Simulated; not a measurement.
**Zone-centre modes in CsPbF₃**

All numbers below come from DFT PBE, scalar-relativistic, plane waves, PAW. Settings: plane waves to 420 eV, k-mesh 6×6×6 (Γ-centred), Gaussian smearing 0.05 eV. Spin–orbit coupling is left out, which can shift energies with elements as heavy as these. No spin polarisation.

The undisturbed cell (relaxed at this level; it needn't be the usual structure):

```yaml
crystal:
  lattice:
    - [4.90539, 0.00000, 0.00000]
    - [0.00000, 4.90539, 0.00000]
    - [0.00000, 0.00000, 4.90539]
  atoms:
    - { symbol: Cs, position: [0.50000, 0.50000, 0.50000] }
    - { symbol: Pb, position: [0.00000, 0.00000, 0.00000] }
    - { symbol: F, position: [0.50000, 0.00000, 0.00000] }
    - { symbol: F, position: [0.00000, 0.50000, 0.00000] }
    - { symbol: F, position: [0.00000, 0.00000, 0.50000] }
```

Harmonic modes by finite displacements of 0.02 Å, without the LO–TO term.

(1) At this geometry, is the structure stable against these modes?

(2) List the wavenumbers in cm⁻¹.

Results:

(1) No: 3 modes are unstable, the strongest at 24i cm⁻¹.

(2) 24i, 24i, 24i, 0, 0, 0, 47, 47, 47, 67, 67, 67, 141, 141, 141.

Cost: 1 run of about 0.81 core-minutes, on Arm Neoverse V1 (shared hosts).